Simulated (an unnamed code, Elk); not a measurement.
## Bands of KCl

```
CELL_PARAMETERS angstrom
3.63400 0.00000 0.00000
0.00000 3.63400 0.00000
0.00000 0.00000 3.63400
ATOMIC_POSITIONS crystal
K 0.00000 0.00000 0.00000
Cl 0.50000 0.50000 0.50000
```

Atom numbers follow the list: K1, Cl2.

The cell is COD entry 1000050, as deposited and not checked against the literature; nothing was relaxed.

The calculation used DFT, PBE, all-electron APW+lo, Dirac cores, scalar-relativistic bands with second-variational spin-orbit coupling (Elk 11.2.3 with local patches).

The runs use a Γ-centred 7×7×7 k mesh, Fermi–Dirac smearing of 0.0136 eV, R·Kmax = 8 on the mean sphere radius, lmax = 10, no spin polarisation; local orbitals for empty d or f shells were added to the species files; the unnamed code's LAPW agrees with Elk's plain run of this crystal within 0.15 eV in the gap (where the two part, Elk's levels and gaps are left out); second-variational spin–orbit splittings of p shells run somewhat low.

Points in fractions of the reciprocal vectors of this cell: Γ (0, 0, 0), X (0, 0.5, 0), M (0.5, 0.5, 0), R (0.5, 0.5, 0.5). The path joins them by straight lines in the order Γ–X–M–Γ–R–X–R–M; legs that retrace an earlier one aren't tabulated. Energies are in eV from the top of the valence band.

(1) List the levels at Γ between -20 and 10 eV.

(2) List the levels at R between -20 and 10 eV.

(3) List the levels at M between -20 and 10 eV.

(4) What is the band gap?

(5) What is the character of the state at the top of the valence band on the path?

(6) What is the character of the state at the bottom of the conduction band on the path?

Results:

(1) -12.92 (×2), -11.32 (×2), -11.05 (×4), -0.32 (×2), -0.19 (×4), 5.60 (×2), 6.38 (×4).

(2) -12.31 (×2), -11.58 (×2), -11.32 (×4), -1.81 (×2), -1.71 (×4), 9.27 (×2), 9.33 (×4).

(3) -12.53 (×2), -11.62 (×2), -11.43 (×2), -11.02 (×2), -1.47 (×2), -1.42 (×2), 0.00 (×2), 6.28 (×2), 7.48 (×2), 9.03 (×4).

(4) 5.60 eV, indirect from M (0.5, 0.5, 0) to Γ.

(5) Cl p 78 % inside the spheres, with 22 % between them (or in higher l).

(6) K s 14 %, Cl s 14 % inside the spheres, with 73 % between them (or in higher l).

Wall time of the runs with 2 atoms in the input: unnamed code, 4.8 s on one thread (processor not recorded). Some hosts were shared with other jobs. The unnamed code was a development build.
